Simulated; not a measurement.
# SrAsPt (P6_3/mmc): a series of runs

One crystal, SrAsPt, is run at these levels: r2SCAN+D3(BJ)-ATM, r2SCAN+D4, r2SCAN+rVV10; tasks: relaxation of cell and atoms.

Program: an electronic-structure code. These are calculated values, not measurements. Logs are shortened: lines on timing, memory, paths and dates and some standing lists are left out, and cuts for length are marked.

## (1) The structure

Symmetry: P6_3/mmc, No. 194, hexagonal system. The conventional cell has a = 4.258 Å, b = 4.258 Å, c = 9.063 Å, α = 90.00°, β = 90.00°, γ = 120.00°. Around Pt (site symmetry -6m2) lie 3 As at 2.46 Å. Sr (site symmetry -3m) is surrounded by 6 Pt at 3.34 Å and 6 As at 3.34 Å. As (site symmetry -6m2) has 3 Pt at 2.46 Å as nearest neighbours.

The cell is a database's computed one.

## (2) Relaxation of cell and atoms, r2SCAN+D3(BJ)-ATM

Input file input.yaml:

```yaml
crystal:
  lattice:
    - [4.2575144089, 0.0, 0.0]
    - [-2.1287572044, 3.687115635, 0.0]
    - [0.0, 0.0, 9.06349631]
  atoms:
    - { symbol: Pt, position: [0.6666666667, 0.3333333333, 0.75] }
    - { symbol: Pt, position: [0.3333333333, 0.6666666667, 0.25] }
    - { symbol: Sr, position: [0.0, 0.0, 0.0] }
    - { symbol: Sr, position: [0.0, 0.0, 0.5] }
    - { symbol: As, position: [0.6666666667, 0.3333333333, 0.25] }
    - { symbol: As, position: [0.3333333333, 0.6666666667, 0.75] }
hamiltonian:
  xc: r2scan
  pseudopotentials: { kind: paw }
  dispersion: d3bjatm
kpoints:
  mp_grid: { grid: [7, 7, 3] }
scf:
  occupations: { method: fermi_dirac, width: 0.05 }
output:
  forces: true
  stress: true
  eigenvalues: true
relax:
  f_tol: 0.01
  max_steps: 40
  cell: { stress_tol: 0.05 }
```

Potentials or basis: built-in PAW.

Command:

```console
dft run input.yaml --threads 2 --pin off --max-ram 5632MiB --backend cpu --events-out ev --progress --plain --runs-dir out
```

The program printed:

```text
Warning: RAYON_NUM_THREADS=2 ignored (pool sized by the plan → 2); use --threads N
Engine: dft, aarch64-unknown-linux-gnu
Pseudopotentials: kind: paw
Pseudopotential: Pt, paw, valence charge 18, recommended cutoff 500 eV (meta_gga), Pt.paw
Pseudopotential: Sr, paw, valence charge 10, recommended cutoff 500 eV (meta_gga), Sr.paw
Pseudopotential: As, paw, valence charge 15, recommended cutoff 500 eV (meta_gga), As.paw
Functional definition: r2SCAN
  parameter k0 = 0.174
  parameter k1 = 0.065
  parameter a1 = 4.9479
  exchange = r2scan_x(k0 = k0, k1 = k1, a1 = a1)
  correlation = r2scan_c
Crystal: 6 atoms, lattice volume = 142.278 Å³
Basis set: ecut = 500 eV, 3663 PW (Γ), exchange–correlation on 128×128×288 points (64 copies of the dense FFT grid, shifted against one another)
Bands: 52, of which v1, the nominal top of the filled ones, is band 43 counted from 1 (42 counted from 0)
Symmetry: 24 space group operations
Space group: P63/mmc (ITA 194), of the structure as read, at distance tolerance 5.2e-5 Å
k-points: 16 of 147
Non-local potential: Pt, projectors of the file, l = 0: 3, l = 1: 2, l = 2: 2, l = 3: 1
Non-local potential: Sr, projectors of the file, l = 0: 3, l = 1: 2, l = 2: 2
Non-local potential: As, projectors of the file, l = 0: 2, l = 1: 2, l = 2: 3, l = 3: 1
PAW form: soft (Blöchl's): semilocal exchange-correlation on the pseudo side does not see the compensation charge
PAW frozen core: Pt, regenerated for the run's functional (the file was generated under x = pbe(κ = 0.804, μ = 0.2195149727645171), c = pbe(β = 0.06672455060314922))
PAW frozen core: Sr, regenerated for the run's functional (the file was generated under x = pbe(κ = 0.804, μ = 0.2195149727645171), c = pbe(β = 0.06672455060314922))
PAW frozen core: As, regenerated for the run's functional (the file was generated under x = pbe(κ = 0.804, μ = 0.2195149727645171), c = pbe(β = 0.06672455060314922))
PAW one-centre angular grid: Pt, 590 points (default); XC on 160 Gauss nodes
PAW one-centre angular grid: Sr, 302 points (default); XC on 160 Gauss nodes
PAW one-centre angular grid: As, 590 points (default); XC on 160 Gauss nodes
Initial density: superposition of atomic densities (neutral atoms: chi_scale 0, normalization atom), corrected by the library's trained network
Initial wavefunctions: pseudopotential atomic-orbital guess
Functional: x = r2scan, c = r2scan; τ floored in thin density (d = 2e-4 eV/Å³)
SCF iter   1: F=—  HF=-41920.876584 eV  |F-HF|=—  |Δ(HF+E_count)|=         —  Δρ=1.16e-2  dr2=2.90e-1  dr2_τ=6.36e-2  ethr=1.77e-3  ⟨swp⟩=10.1  Hψ=3827  notcnv=0  defer=12
preconditioner: auto → Kerker (q_TF=auto, 2.509 Å⁻¹)  [metal: Δε(μ)=0.035 eV  Ē_g=11.465 eV  σ=0.050 eV  W_gap=0.17  n_scr=36 (ndim 8)  ℏωp=21.1 eV  f_vac=0.000  D(μ)=3.70/eV (n_scr^D=24)]
SCF iter   2: F=—  HF=-41920.943441 eV  |F-HF|=—  |Δ(HF+E_count)|=   6.69e-2  Δρ=4.33e-3  dr2=3.47e-2  dr2_τ=8.58e-3  ethr=3.37e-4  ⟨swp⟩=2.9  Hψ=1273  notcnv=0  defer=49
SCF iter   3: F=—  HF=-41920.942359 eV  |F-HF|=—  |Δ(HF+E_count)|=   1.08e-3  Δρ=2.14e-3  dr2=1.06e-2  dr2_τ=1.90e-4  ethr=4.03e-5  ⟨swp⟩=1.9  Hψ=881  notcnv=0  defer=49
SCF iter   4: F=—  HF=-41920.940677 eV  |F-HF|=—  |Δ(HF+E_count)|=   1.68e-3  Δρ=5.88e-4  dr2=6.86e-4  dr2_τ=1.89e-5  ethr=1.23e-5  ⟨swp⟩=2.4  Hψ=1164  notcnv=0  defer=49
SCF iter   5: F=—  HF=-41920.940698 eV  |F-HF|=—  |Δ(HF+E_count)|=   2.06e-5  Δρ=2.48e-4  dr2=1.32e-4  dr2_τ=1.31e-5  ethr=7.98e-7  ⟨swp⟩=2.8  Hψ=1508  notcnv=0  defer=49
SCF iter   6: F=—  HF=-41920.940652 eV  |F-HF|=—  |Δ(HF+E_count)|=   4.55e-5  Δρ=9.29e-5  dr2=1.49e-5  dr2_τ=6.73e-7  ethr=1.53e-7  ⟨swp⟩=2.0  Hψ=1306  notcnv=0  defer=49
SCF iter   7: F=—  HF=-41920.940916 eV  |F-HF|=—  |Δ(HF+E_count)|=   2.63e-4  Δρ=5.15e-5  dr2=5.57e-6  dr2_τ=4.71e-7  ethr=1.73e-8  ⟨swp⟩=2.0  Hψ=1341  notcnv=0  defer=49
SCF iter   8: F=—  HF=-41920.940915 eV  |F-HF|=—  |Δ(HF+E_count)|=   5.86e-7  Δρ=9.75e-6  dr2=2.66e-7  dr2_τ=1.12e-8  ethr=6.48e-9  ⟨swp⟩=2.0  Hψ=1006  notcnv=0  defer=49
SCF iter   9: F=-41920.940915 eV  HF=-41920.940915 eV  |F-HF|=7.89e-9  |Δ(HF+E_count)|=   4.25e-9  Δρ=3.23e-6  dr2=3.96e-8  dr2_τ=8.45e-10  ethr=1.16e-10  ⟨swp⟩=12.4  Hψ=3777  notcnv=0
SCF 1 converged in 9 iterations: F = -41920.940915 eV  dr2 = 3.96e-8
relax step   1: F+E_penalty+E_count = -41920.94091521 eV  Δ(F+E_penalty+E_count) = +0.000e0 eV  max|allowed force component| = 7.710e-17 eV/Å  Δτ_max = 0.0000 Å  P = -1.103 GPa  Ω = 142.278 Å³  (9 SCF iters, dr2 threshold 1.00e-7 eV, accepted)
[... 32 lines left out ...]
SCF iter   4: F=—  HF=-41920.947862 eV  |F-HF|=—  |Δ(HF+E_count)|=   1.62e-8  Δρ=1.60e-6  dr2=4.03e-9  dr2_τ=1.31e-9  ethr=3.50e-11  ⟨swp⟩=2.0  Hψ=1195  notcnv=0
SCF iter   5: F=—  HF=-41920.947862 eV  |F-HF|=—  |Δ(HF+E_count)|=  7.79e-10  Δρ=3.57e-7  dr2=3.02e-10  dr2_τ=3.09e-11  ethr=4.69e-12  ⟨swp⟩=2.0  Hψ=1386  notcnv=0
SCF iter   6: F=-41920.947862 eV  HF=-41920.947862 eV  |F-HF|=7.28e-12  |Δ(HF+E_count)|=  1.89e-10  Δρ=1.71e-7  dr2=5.18e-11  dr2_τ=1.10e-11  ethr=1.00e-12  ⟨swp⟩=6.8  Hψ=3516  notcnv=0
SCF 4 converged in 6 iterations: F = -41920.947862 eV  dr2 = 5.18e-11
relax step   4: F+E_penalty+E_count = -41920.94786215 eV  Δ(F+E_penalty+E_count) = +3.757e-4 eV  max|allowed force component| = 1.665e-16 eV/Å  Δτ_max = 0.0000 Å  P = -0.014 GPa  Ω = 140.262 Å³  stress off target by 1.38e-2 GPa  SCF on the basis re-selected at this cell (its energy is not comparable with the rows above)  (6 SCF iters)
basis re-selected at this cell: Δ(F+E_penalty+E_count) = +3.757e-4 eV, ΔP = -0.002 GPa vs the last step (what re-selecting the basis moved, of the pressure what is left beyond the Pulay correction that the steps carried, after the strain that the cell walked since its last selection, with what the two solves' SCF thresholds leave and, on support functions, any second-order correction that the steps lacked; it is no measure of the basis error at this ecutwfc). This SCF's stress stands 1.38e-2 GPa from its target on what of the cell is left free (relax.cell.stress_tol is 5.00e-2 GPa) and its largest allowed force component is 1.67e-16 eV/Å (relax.f_tol is 1.00e-2 eV/Å): within both
SCF converged after 6 iterations
Free energy (F): -41920.947862 eV
Harris-Foulkes:  -41920.947862 eV  (|F-HF|=7.28e-12)
Internal energy: -41920.918310 eV  (E = F + TS)
E sigma→0 (E₀):  -41920.933086 eV
Entropy (-TS):   -0.029552 eV (-4.925 meV/atom)
Fermi energy:    11.980051 eV
--- Per-component energies (eV) ---
  E_band       = -1235.820029
  E_kinetic    = 1981.820687
  E_local      = -10014.863385  (includes V_loc(G=0)·N_el)
  E_nonlocal   = -531.759017
  E_hartree    = 4354.429490
  E_xc         = -979.367711
  E_vxc        = -1205.885141  (∫ρ·V_xc dr)
  E_paw        = -28090.633954  (= ΣΔE_a)
  E_vpaw       = -246.232161  (= ΣTr[D̂ρ^β])
  E_aug_tail   = 0.000290  (compensation charges beyond the density's cutoff)
  E_vtau       = 72.239950  (kinetic-family band-sum trace: ∫τ·v_τ [+ j·A + Jᵃ·Aᵃ] dr)
  E_ewald      = -8635.816420
  E_disp       = -1.058413  (pairwise vdW)
  E_core_change = -3.669877  (= ΣΔE_core)
  E_smearing   = -0.029552  (= −TS)
  E_closure    = 0.000000  (closes the sum)
  Σ components = -41920.947862   (vs F -41920.947862, Δ=0.00e0)
--- Forces (eV/Å), atoms counted from 1 ---
  atom   1  Pt     0.00000000     0.00000000     0.00000000
  atom   2  Pt    -0.00000000    -0.00000000     0.00000000
  atom   3  Sr     0.00000000    -0.00000000     0.00000000
  atom   4  Sr    -0.00000000     0.00000000    -0.00000000
  atom   5  As    -0.00000000     0.00000000     0.00000000
  atom   6  As     0.00000000    -0.00000000     0.00000000
  max |Σ_I F_I| component: 9.25e-18 eV/Å
--- Stress (GPa, compression-positive) ---
       -0.013837       0.000000       0.000000
        0.000000      -0.013837       0.000000
        0.000000       0.000000      -0.013847
  P = ⅓ Tr σ = -0.0138 GPa (-0.138 kbar)
--- Band table (eV; the first three rows and the last of 16) ---
  k-point 0: bands = ["-88.1434", "-88.1434", "-41.9128", "-41.9128", "-41.9127", "-41.9127", "-41.5796", "-41.5795", "-24.2587", "-24.2542", "-24.1718", "-24.1718", "-24.1718", "-24.1718", "-24.1165", "-24.1165", "-24.1165", "-24.1165", "-24.1069", "-24.1065", "-5.8588", "-5.6703", "-5.6338", "-5.6338", "-5.6247", "-5.6247", "-0.4020", "0.0763", "6.5682", "6.5682", "6.7294", "6.7294", "7.9618", "8.5450", "8.9316", "8.9316", "9.2122", "9.2122", "9.4867", "10.2494", "13.2662", "13.4881", "13.4881", "13.7293", "14.5428", "14.5428", "14.7757", "16.1367", "16.1367", "16.2073", "16.3256", "16.3256"]
  k-point 1: bands = ["-88.1434", "-88.1434", "-41.9127", "-41.9127", "-41.9127", "-41.9127", "-41.5796", "-41.5795", "-24.2576", "-24.2553", "-24.1718", "-24.1718", "-24.1718", "-24.1718", "-24.1165", "-24.1165", "-24.1165", "-24.1165", "-24.1068", "-24.1066", "-5.8135", "-5.7194", "-5.6315", "-5.6315", "-5.6270", "-5.6270", "-0.2846", "-0.0458", "6.6076", "6.6076", "6.6881", "6.6881", "8.1083", "8.3992", "8.9958", "8.9958", "9.1356", "9.1356", "9.6665", "10.0445", "13.4259", "13.6255", "13.7139", "13.7139", "14.2173", "14.2173", "15.0221", "15.7739", "16.4961", "16.4961", "16.5556", "16.5556"]
  k-point 2: bands = ["-88.1434", "-88.1434", "-41.9132", "-41.9132", "-41.9128", "-41.9128", "-41.5795", "-41.5794", "-24.2569", "-24.2533", "-24.1727", "-24.1722", "-24.1721", "-24.1721", "-24.1166", "-24.1165", "-24.1165", "-24.1153", "-24.1065", "-24.1062", "-5.8346", "-5.6802", "-5.6653", "-5.6602", "-5.6419", "-5.6334", "-0.2173", "0.1528", "6.5300", "6.5642", "6.7425", "6.8967", "7.8661", "8.6570", "8.6571", "8.9401", "9.1773", "9.4422", "9.5502", "10.5759", "11.8172", "12.3283", "13.1036", "13.4977", "14.3384", "15.0484", "15.2814", "15.4660", "16.3548", "16.3720", "17.0760", "17.1273"]
  k-point 15: bands = ["-88.1433", "-88.1433", "-41.9148", "-41.9148", "-41.9136", "-41.9136", "-41.5794", "-41.5793", "-24.2497", "-24.2493", "-24.1756", "-24.1755", "-24.1742", "-24.1722", "-24.1163", "-24.1163", "-24.1148", "-24.1110", "-24.1048", "-24.1048", "-5.8047", "-5.7856", "-5.7445", "-5.7336", "-5.7036", "-5.6601", "0.6925", "0.7175", "6.3205", "6.3628", "7.7428", "7.7559", "8.2171", "8.2746", "8.5226", "8.7183", "9.0102", "9.0360", "9.2167", "9.2225", "10.0286", "10.0899", "11.8435", "12.0591", "13.4684", "13.8903", "16.3275", "16.6681", "17.1320", "17.5566", "17.7996", "17.9865"]
--- Relaxed structure (3 steps of the walk, 3 accepted, 1 SCFs on fresh bases) ---
  F+E_penalty+E_count = -41920.94786215 eV   max|allowed force component| = 1.665e-16 eV/Å   (the final SCF, on the basis selected at the relaxed cell)
  cell:  # Å, volume = 140.2615 Å³
    - [4.24483820411866, -2.8781713718237333e-11, 0.0]
    - [-2.1224191020344048, 3.676137719735865, 0.0]
    - [0.0, 0.0, 8.988468389698467]
  atoms:
    - { symbol: Pt, position: [0.6666666666666667, 0.3333333333333333, 0.7499999999999999] }
    - { symbol: Pt, position: [0.33333333333333337, 0.6666666666666667, 0.25] }
    - { symbol: Sr, position: [-4.6025586219555897e-35, -5.223405325530573e-35, -5.914113115305754e-37] }
    - { symbol: Sr, position: [-4.6732398986146e-35, -5.223405325531126e-35, 0.5] }
    - { symbol: As, position: [0.6666666666666667, 0.3333333333333333, 0.25] }
    - { symbol: As, position: [0.33333333333333337, 0.6666666666666667, 0.7499999999999999] }
```

It took 40 s on 2 threads of Arm Neoverse V1, shared host; peak memory 0.8 GiB.

Results:

```
Free energy                            : -41920.9479 eV
Relaxed volume                         : 23.38 Å³/atom
Relaxed cell                           : a = 4.245 Å, b = 4.245 Å, c = 8.988 Å, α = 90.00°, β = 90.00°, γ = 120.00°
Space group after relaxing (to 0.05 Å) : P6_3/mmc (No. 194)
Energy gained by relaxing              : 1.2 meV/atom
Ionic steps                            : 4
Pressure after relaxing                : 0.0 GPa
Band gap on the k mesh                 : none (metal or under the smearing width)
```

Step by step:
| step | energy change (eV) | largest force (eV/Å) | volume (Å³) |
| --- | --- | --- | --- |
| 1 | 0.0000 | 0.0000 | 142.28 |
| 2 | -0.0062 | 0.0000 | 139.38 |
| 3 | -0.0073 | 0.0000 | 140.26 |
| 4 | -0.0069 | 0.0000 | 140.26 |

Final structure:
```xyz
6
Lattice="4.2448 0.0000 0.0000 -2.1224 3.6761 0.0000 0.0000 0.0000 8.9885" Properties=species:S:1:pos:R:3 pbc="T T T"
Pt    2.1224    1.2254    6.7414
Pt    0.0000    2.4508    2.2471
Sr    0.0000    0.0000    0.0000
Sr    0.0000    0.0000    4.4942
As    2.1224    1.2254    2.2471
As    0.0000    2.4508    6.7414
```

Levels at points of the mesh, in eV from the Fermi level:
```
           k point  band 40  band 41  band 42  band 43  band 44  band 45  band 46  band 47
(0.00, 0.00, 0.00)    -1.73     1.29     1.51     1.51     1.75     2.56     2.56     2.80
```

Caveat: the plane-wave basis is chosen anew once the cell has moved, so the energies of steps on either side of that aren't comparable; pairwise dispersion overbinds metals, which lowers pressure and volume; the PAW data sets come from PBE, with cores solved anew for the run's functional, which leaves a small shift of forces and pressure.

[end of part 1 of 2]
